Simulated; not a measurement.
Crystal: CaCl2.

```
Ca Cl
1.0
     6.40524    0.00000    0.00000
     0.00000    6.40524    0.00000
     0.00000    0.00000    4.18433
Ca Cl
2 4
Direct
  0.00000 0.00000 0.00000
  0.50000 0.50000 0.50000
  0.19680 0.80320 0.50000
  0.30320 0.30320 0.00000
  0.80320 0.19680 0.50000
  0.69680 0.69680 0.00000
```

The cell comes from a database or a generator and needn't be the stable form of this composition.

Base run:

| Item | Value |
| --- | --- |
| Program | unnamed code |
| Functional | LDA |
| Potentials or basis | all-electron LAPW, scalar-relativistic |
| Cutoff | 171 eV (chosen from the basis error) |
| Basis error allowed | 0.002 eV/atom |
| k mesh | 4 × 4 × 7 |
| Occupations | fermi-dirac, width 0.05 eV |
| Spin | no spin polarisation |

Its results: band gap on the k mesh 5.05 eV, direct; pressure -2.8 GPa; largest force 0.081 eV/Å.

**Question.** The run is repeated on the same cell with these changes: functional from LDA to PBEsol. What comes out?

**Answer.** Band gap on the k mesh 5.23 eV, direct; pressure -1.1 GPa; largest force 0.054 eV/Å.

PBEsol binds less tightly than LDA, so the same cell stands under more pressure.

Wall times with 6 atoms in the input: LDA band structure, 23 s; PBEsol band structure, 23 s. They ran on 4 threads of Intel Xeon at 2.5 GHz (Skylake/Cascade Lake). This isn't a like-for-like benchmark. The hosts were shared, so the times are rough. The program was a development build.
